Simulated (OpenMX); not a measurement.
Runs of OpenMX 3.8.5 on SnP. It takes space group Fm-3m (No. 225, cubic). The conventional cell has a = 5.559 Å, b = 5.559 Å, c = 5.559 Å, α = 90.00°, β = 90.00°, γ = 90.00°. Around Sn (site symmetry m-3m) lie 6 P at 2.78 Å. Around P (site symmetry m-3m) lie 6 Sn at 2.78 Å. The cell comes from a database or a generator and needn't be the stable form of this composition.

```csv
task,level,potentials or basis,cell,k mesh,other keys,gap on the mesh (eV),pressure (GPa)
single point,PBE,"OpenMX 2013 PBE set, Sn7.0-s3p2d2, P7.0-s2p2d1f1, fixed grid of 42 × 42 × 42 points","strain yz of 0.005 (engineering), atoms clamped",9 × 9 × 9,-,none,2.7
single point,PBE,"OpenMX 2013 PBE set, Sn7.0-s3p2d2, P7.0-s2p2d1f1, grid cutoff 500 Ry",as given,9 × 9 × 9,-,none,2.7
single point,PBE,"OpenMX 2013 PBE set, Sn7.0-s3p2d2, P7.0-s2p2d1f1, fixed grid of 42 × 42 × 42 points","strain xx of 0.005 (engineering), atoms clamped",9 × 9 × 9,-,none,(a)
single point,PBE,"OpenMX 2013 PBE set, Sn7.0-s3p2d2, P7.0-s2p2d1f1, fixed grid of 42 × 42 × 42 points","strain xx of -0.005 (engineering), atoms clamped",9 × 9 × 9,-,none,3.1
single point,PBE,"OpenMX 2013 PBE set, Sn7.0-s3p2d2, P7.0-s2p2d1f1, fixed grid of 42 × 42 × 42 points","strain yz of -0.005 (engineering), atoms clamped",9 × 9 × 9,-,none,2.7
```

Alike in all rows: no spin polarisation; smearing fermi-dirac 0.05 eV.

Question: Fill in the values left out.

Answer: (a) 2.3.

Caveats: the basis of atomic orbitals isn't converged, which shifts pressures, moduli and gaps.

A k mesh can miss the band edges, and the runs leave out spin-orbit coupling on Sn.

A gap of «none» marks a metal or a gap under the smearing width.

Timing: 5 timed runs behind this (PBE single point; inputs of 2 atoms) needed 90 to 93 s of wall time each (median 92 s), on one thread of Arm Neoverse V1. Launch command: `openmx SnP.dat -nt 1 > SnP.std`. The hosts were shared with other jobs, which can slow a run.
